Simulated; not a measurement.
HfV₂

**The experiment.** The Crystallography Open Database holds a cell as deposited of cubic HfV2 (space group Fd-3m), temperature not stated (1979): a = 7.387 Å, 16.80 Å³/atom.

Level of theory: DFT, PBE, scalar-relativistic, collinear spin; plane waves to 420 eV with PAW datasets, 8×8×8 k-mesh, Gaussian smearing of 0.05 eV. The datasets are the program's generated set soft_2.

```
CELL_PARAMETERS angstrom
0.00000 3.65944 3.65944
3.65944 0.00000 3.65944
3.65944 3.65944 0.00000
ATOMIC_POSITIONS crystal
Hf 0.50000 0.50000 0.50000
Hf 0.75000 0.75000 0.75000
V 0.12500 0.12500 0.12500
V 0.62500 0.12500 0.12500
V 0.12500 0.12500 0.62500
V 0.12500 0.62500 0.12500
```

The chain of runs began from a cell as deposited in COD, expanded in volume.

Magnetic state: ferromagnetic, site spin moments V 0.15 μB.

The cell above was scaled in volume, its shape and atoms being fixed by the lattice's symmetry. Energies are counted from the cell above.

Cell and atoms are those of this level's equilibrium.

| V (Å³/atom) | ΔE (meV/atom) | P (GPa) | largest moment (μB) |
| --- | --- | --- | --- |
| 15.44 | 23.3 | 8.8 | 0.00 |
| 15.68 | 12.1 | 6.1 | 0.00 |
| 16.01 | 3.1 | 2.9 | 0.10 |
| 16.34 | 0.0 | 0.0 | 0.14 |
| 16.66 | 2.8 | -2.7 | 0.17 |
| 16.99 | 11.0 | -5.2 | 0.20 |
| 17.48 | 30.7 | -7.8 | 0.42 |
| 17.97 | 58.9 | -10.7 | 0.46 |

(1) What do the points give for the equilibrium volume, the bulk modulus and its pressure derivative (third-order Birch–Murnaghan)?

Answer:

(1) V0 = 16.33 Å³/atom, B0 = 138 GPa, B0′ = 4.9.

The magnetic state changes along the curve.

B0·V0 = 137.5 GPa × 16.33 Å³ = 14.02 eV/atom sets the scale: near the minimum ΔE ≈ ½ B0 V0 x², with x = V/V0 − 1, and a pressure of 1.4 GPa squeezes the volume by about 1 %. At the ends of the curve: x = −5.5 % predicts 20.8 meV/atom and the run gives 23.3; x = +10.1 % predicts 70.9 meV/atom and the run gives 58.9. Compression costs more and expansion less than the parabola says, since the crystal stiffens as it shrinks; B0′ measures that.

**Against experiment.** PBE gives 7.319 Å and 16.34 Å³/atom, −2.7 % in volume (−0.9 % in length) from the database's cell. PBE more often overestimates volumes; a smaller cell is partly the thermal expansion and zero-point motion that the static lattice lacks, roughly 0.6 to 1.4 % in volume at 300 K (room temperature assumed) by Grüneisen's rule, γ·3k_BT/(B0·V0) with γ of 1 to 2.5, too little for this miss. Spin–orbit coupling, left out, also moves the volume of such heavy elements' compounds. The database's entry may also be off.

The moments change along the equation of state, so B0 holds a magnetic softening and is less sure. For elements this heavy, spin–orbit coupling would shift levels and gaps; it isn't included here. The run wasn't fully tested for a lower electronic state. So small a moment in a metal hangs on mesh and smearing, and semilocal functionals can overstate it, so the real crystal may have none. Site moments are of spin, integrated over atomic spheres.

Cost: 8 of the runs behind this (inputs of 6 atoms) took 11 to 36 s of wall time each (median 12 s), on 4 threads of Arm Neoverse V2. Launch command: `dft run input.yaml --threads 4 --pin off --max-ram 7168MiB --backend cpu --events-out ev --progress --plain --runs-dir out`. The hosts were shared with other jobs. The program was a development build.
